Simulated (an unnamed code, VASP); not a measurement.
# Ag: VASP beside the unnamed code

File INCAR:

```
SYSTEM = Ag
ALGO = Normal ; EDIFF = 1E-6
EDIFFG = -0.005 ; ENCUT = 600
GGA = RP ; IBRION = 2
ISIF = 3 ; ISMEAR = -1
IVDW = 12 ; LASPH = .True.
LCHARG = .False. ; LREAL = .False.
LWAVE = .False. ; NELM = 100
NSW = 80 ; PREC = Accurate
SIGMA = 0.05
```

File KPOINTS:

```
k-points
0
Gamma
  11 11 11
  0 0 0
```

Contents of POSCAR:

```
Ag
1.0
    0.0000000000      2.0427500000      2.0427500000
    2.0427500000      0.0000000000      2.0427500000
    2.0427500000      2.0427500000      0.0000000000
Ag
1
Direct
    0.0000000000      0.0000000000      0.0000000000
```

input.yaml

```yaml
crystal:
  lattice:
    - [0.0, 2.04275, 2.04275]
    - [2.04275, 0.0, 2.04275]
    - [2.04275, 2.04275, 0.0]
  atoms:
    - { symbol: Ag, position: [0.0, 0.0, 0.0] }
kpoints:
  mp_grid: { grid: [11, 11, 11] }
scf:
  occupations: { method: fermi_dirac, width: 0.05 }
hamiltonian:
  xc: rpbe
  dispersion: d3bj
  pseudopotentials: { kind: all_electron, lapw: { basis_error: 0.001 } }
output:
  forces: true
  stress: true
relax:
  f_tol: 0.005
  max_steps: 60
  cell: {}
```

Alike in both runs: task relaxation of cell and atoms; functional RPBE; dispersion D3(BJ); k mesh 11 × 11 × 11; occupations fermi-dirac, width 0.05 eV; no spin polarisation.

|  | VASP | unnamed code |
| --- | --- | --- |
| version | VASP 6.6.1 | unnamed code |
| potentials or method | VASP PAW PBE potentials, release 64 (Ag) | all-electron LAPW, scalar-relativistic |
| plane-wave cutoff (eV) | 600 | see its input |

|  | VASP | unnamed code | unnamed code less VASP |
| --- | --- | --- | --- |
| relaxed volume (Å³/atom) | 14.18 | 14.20 | +0.020 |
| relaxed cell length with the largest relative difference (Å) | 2.717 | 2.718 | +0.0013 |
| energy change over the relaxation (meV/atom) | -286 | -282 | +3.9 |

The unnamed code ran all-electron here, so the differences hold the error of VASP's frozen core and of both bases.

Caveats: the volume moved by over 15 %; the volume moved by -17 % from the deposited cell, more than functionals usually miss; the PAW data sets were made with another functional, which shifts forces and pressure a little (VASP); pairwise dispersion overbinds metals, which lowers pressure and volume (VASP).

How long it took:

- unnamed code: 15 s of wall time on 1 thread of an Arm Neoverse V1, started by `dft run input.yaml --threads 1 --pin off --max-ram 3072MiB --backend cpu --events-out ev --progress --plain --runs-dir out`.

Each run was timed once on a shared host, so it is rough. The unnamed code's time covers its whole relaxation, of 5 steps. The unnamed code was a development build. These times show the scale of the cost.
